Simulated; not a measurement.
## HgPd: the change of pressure and energy less free atoms with volume per atom

Periodic Kohn-Sham DFT of a crystal at fixed atoms; pressure and stress are positive in compression; the energy is the free energy less that of spherical unpolarised free atoms; site moments are those in the method's own spheres, positive along +z. The results are calculated, by an electronic-structure code.

Cell of the first row (space group P4/mmm, No. 123):
```
CELL_PARAMETERS angstrom
2.98900 0.00000 0.00000
0.00000 2.98900 0.00000
0.00000 0.00000 3.64210
ATOMIC_POSITIONS crystal
Hg 0.00000 0.00000 0.00000
Pd 0.50000 0.50000 0.50000
```

Settings of every row: method all-electron LAPW; functional PBE; relativity scalar; k mesh 11x11x9; filling fermi-dirac; smearing width 0.05 eV; basis error target 0.5 meV/atom; nucleus gaussian.

Atom start moment: 0 on all atoms.

Limits: no spin-orbit coupling on heavy atoms.

| row | volume per atom (Å³) | pressure (GPa) | energy less free atoms (eV/atom) |
| --- | --- | --- | --- |
| 1 | 16.27 | 15.586 | -2.0522 |
| 2 | 16.608 | 11.675 | -2.0809 |
| 3 | 16.947 | 8.232 | -2.1019 |
| 4 | 17.286 | ? | ? |
| 5 | 17.625 | 2.534 | -2.1241 |

Question: what pressure and energy less free atoms should row 4 give?

Worked fit of pressure. Take u = (V_r/V)^(2/3) − 1 with V_r = 16.777 Å³ an atom, which is twice the finite (Eulerian) strain; such expansions in the strain, on which the Birch-Murnaghan equation of state is built, carry the rest volume and the bulk modulus. The shown rows have u = 0.02067, 0.00677, -0.0067, -0.03234. Least squares give pressure = 9.9053 + 256.457 × u + 883.01 × u² GPa; a straight line predicts inner rows, each left out in turn, worse (root mean square 0.39 against 0.014 GPa). The rows lie off it by 0.002, -0.007, 0.005, -0.001 (root mean square 0.0044 GPa). The withheld row has u = -0.01973, so the fit gives 9.9053 + 256.457 × (-0.01973) + 883.01 × (-0.01973)² = 5.189 GPa.

The calculation gave 5.201 GPa. The fit lies 0.012 GPa (0.092 % of the column's range) below it; its largest miss of a shown row is 0.007 GPa.

Worked fit of energy less free atoms. Take u = (V_r/V)^(2/3) − 1 with V_r = 16.777 Å³ an atom, which is twice the finite (Eulerian) strain; such expansions in the strain, on which the Birch-Murnaghan equation of state is built, carry the rest volume and the bulk modulus. The shown rows have u = 0.02067, 0.00677, -0.0067, -0.03234. Least squares give energy less free atoms = −2.09226 + 1.5656 × u + 17.978 × u² eV/atom; a straight line predicts inner rows, each left out in turn, worse (root mean square 0.0079 against 0.00012 eV/atom). The rows lie off it by 0.0000, -0.0001, 0.0000, 0.0000. The withheld row has u = -0.01973, so the fit gives −2.09226 + 1.5656 × (-0.01973) + 17.978 × (-0.01973)² = -2.1162 eV/atom.

The calculation gave -2.116 eV/atom. The fit lies 0.0002 eV/atom (0.28 % of the column's range) below it; its largest miss of a shown row is 0.0001 eV/atom.

Timing: 5 timed runs behind this (inputs of 2 atoms) took 45 to 94 s of wall time each (median 54 s), on one thread (processor not recorded). Launch command: `dft run input.yaml --threads 1 --pin off --max-ram 2048MiB --backend cpu --events-out ev --progress --plain --runs-dir out`. The program was a development build.
